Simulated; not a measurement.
AsH₃ on several surfaces: where does it stick?

Plane-wave DFT, PBE+D3(BJ), scalar-relativistic PAW potentials, cutoff 420 eV, no spin-orbit coupling; no spin polarisation. One AsH₃ on the relaxed slab of each surface, relaxed from 2 to 3 starts; the lowest end is kept. E_ads counts from the clean slab and the free molecule, negative is bound, no zero-point or thermal terms.

| surface | area per molecule (Å²) | slab thickness (Å) |
| --- | --- | --- |
| Nb (Im-3m)(110), top plane Nb | 30 | 4.6 |
| Si₃N₄ (P6_3/m)(100), top plane Si closed with OH | 44 | 5.4 |
| C (Fd-3m)(110), top plane C | 36 | 6.3 |
| AgCl (Fm-3m)(110), top plane AgCl | 43 | 5.8 |

Q: Order the surfaces by binding, and say what becomes of the molecule.

A:
```csv
surface,E_ads (eV),ends as,lowest atom over the slab (Å)
"Nb (Im-3m)(110), top plane Nb",-5.32,As + H + H + H,0.85
"C (Fd-3m)(110), top plane C",-2.17,AsH₂ + H,0.85
"AgCl (Fm-3m)(110), top plane AgCl",-0.86,one piece,1.36
"Si₃N₄ (P6_3/m)(100), top plane Si closed with OH",-0.33,one piece,0.15
```

Q: What does that mean for selective growth or etching at 600 K?

A: Where it stays in one piece the residence time is τ = 10⁻¹³ s × exp(−E_ads/k_BT): AgCl (Fm-3m)(110), top plane AgCl 10^-6 s, Si₃N₄ (P6_3/m)(100), top plane Si closed with OH 10^-10 s. Where it came apart without a barrier in the relaxation, the energy is that of a reaction, and the way back is recombination. The spread of 4.99 eV between the strongest and the weakest surface is 97 k_BT, which favours Nb (Im-3m)(110), top plane Nb. Selectivity in a process also hangs on barriers, coverage, defects and the groups that really cover the surface; few starts were tried, so lower ends can exist.

The ideal cut has dangling bonds and almost no gap in C (Fd-3m)(110), top plane C; real faces reconstruct or are closed and bind more weakly. Slabs are thin, meshes coarse (errors of a tenth or two of an eV), and their faces ideal or simply closed, not reconstructed as in a reactor.

Cost: about 500 core-minutes for the runs cited, on Arm Neoverse V2, Intel Xeon Processor @ 2.50GHz (Skylake/Cascade Lake), Arm Neoverse V1 (shared hosts).